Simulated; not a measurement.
Structures of SbPd: which is lowest?

Plane-wave DFT with scalar-relativistic PAW potentials, cutoff 500 eV, Γ-centred meshes chosen by cell and gap, Gaussian smearing with energies taken to zero width. Every cell was relaxed (cell and atoms) in a run of its own, within the symmetry of its start. Functional: r2SCAN.

Relaxed structures (starts from databases or built by putting these elements on another compound's sites):
A. P6_3/mmc, 4 atoms in the computed cell, a = 4.110 Å, c = 5.638 Å; sites (symmetry × multiplicity) Sb -6m2 × 2, Pd -3m. × 2; start: database
B. Pm-3m, 2 atoms in the computed cell, a = 3.389 Å; sites (symmetry × multiplicity) Sb m-3m × 1, Pd m-3m × 1; start: built

Rank them by energy. Could pressure change the order?

```csv
structure,group,E − E(lowest) (meV/atom),V (Å³/atom),gap on mesh (eV)
A,P6_3/mmc,0.0,20.62,0.00
B,Pm-3m,250,19.46,0.00
```

A is lowest, 250 meV/atom under B. B is denser by 1.16 Å³/atom, so pressure favours it: ΔE/ΔV, with ΔE in eV and 1 eV/Å³ = 160.2 GPa, gives about 35 GPa for equal enthalpy if both cells were rigid; at such pressures compression changes ΔV much, so this is a scale only. Other structures may lie lower than all of these, and vibrations aren't counted.

Spin-orbit coupling is left out, which matters for the bands of heavy elements.

Run times: of two timed runs behind this (r2SCAN cell relaxation; inputs of 2 to 4 atoms), the shorter took 22 s of wall time and the longer 3.8 min, on one thread of Arm Neoverse V1. Launch command: `dft run input.yaml --threads 1 --pin off --max-ram 2560MiB --backend cpu --events-out ev --progress --plain --runs-dir out`. The hosts were shared, and the program was a development build.
